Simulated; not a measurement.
# How much do the gradients of YVO4 depend on the method?

Cell: an entry of the Crystallography Open Database (COD) whose atoms were relaxed with PBE, the cell held.

Space group I4_1/amd:1 (No. 141); a = 7.1000, c = 6.2700 Å.

| site | Wyckoff | site symmetry | x | y | z |
| --- | --- | --- | --- | --- | --- |
| Y | 4a | -4m2 | 0.0000 | 0.0000 | 0.0000 |
| V | 4b | -4m2 | 0.0000 | 0.0000 | 0.5000 |
| O | 16h | .m. | 0.0000 | 0.1855 | 0.3258 |

One atom of each set is listed; the run and its k-mesh use a cell of 12 atoms with edges of 5.92, 5.92, 5.92 Å.

First run. All values are calculated (DFT, PBE, plane waves and PAW, scalar-relativistic, 420 eV cutoff, Γ-centred 5×5×5 k-points, Fermi–Dirac smearing 0.02 eV), not measured.

| site | V_zz (10²¹ V/m²) | η |
| --- | --- | --- |
| Y | 4.99 | 0.00 |
| V | -3.85 | 0.00 |
| O | 1.74 | 1.00 |

Second run. The same atoms and settings, except that the functional is r2SCAN and the cutoff is 500 eV.

Question: What does the second run give?

Answer: 

| site | V_zz | η | change of V_zz |
| --- | --- | --- | --- |
| Y | 4.96 | 0.00 | -0.03 |
| V | -3.95 | 0.00 | -0.10 |
| O | 1.98 | 0.73 | +0.24 |

The largest change of V_zz is on O, from 1.74 to 1.98. In per cent, |V_zz| changes by -1 on Y, +3 on V, +14 on O (all sites that start above 0.5). Where |V_zz| stays above 0.1, η moves most on O, from 1.00 to 0.73.

Without spin–orbit coupling (the program notes it for Y) the gradients can shift by some per cent, and by up to a factor of two, as the program warns. The database positions were far from equilibrium, so the relaxed structure may not be the compound's real one.
For the second run: The largest force is 0.4 eV/Å, so the atoms aren't at the calculated equilibrium and relaxing them would move these values.

Run times: of two timed runs behind this (inputs of 12 atoms), the shorter needed 44 s of wall time and the longer 66 s, on one thread of Intel Xeon Platinum 8175M (Skylake/Cascade Lake). Launch command: `dft run input.yaml --threads 1 --pin off --max-ram 2560MiB --backend cpu --events-out ev --progress --plain --runs-dir out`. The hosts were shared, so the times are rough. The program was a development build.
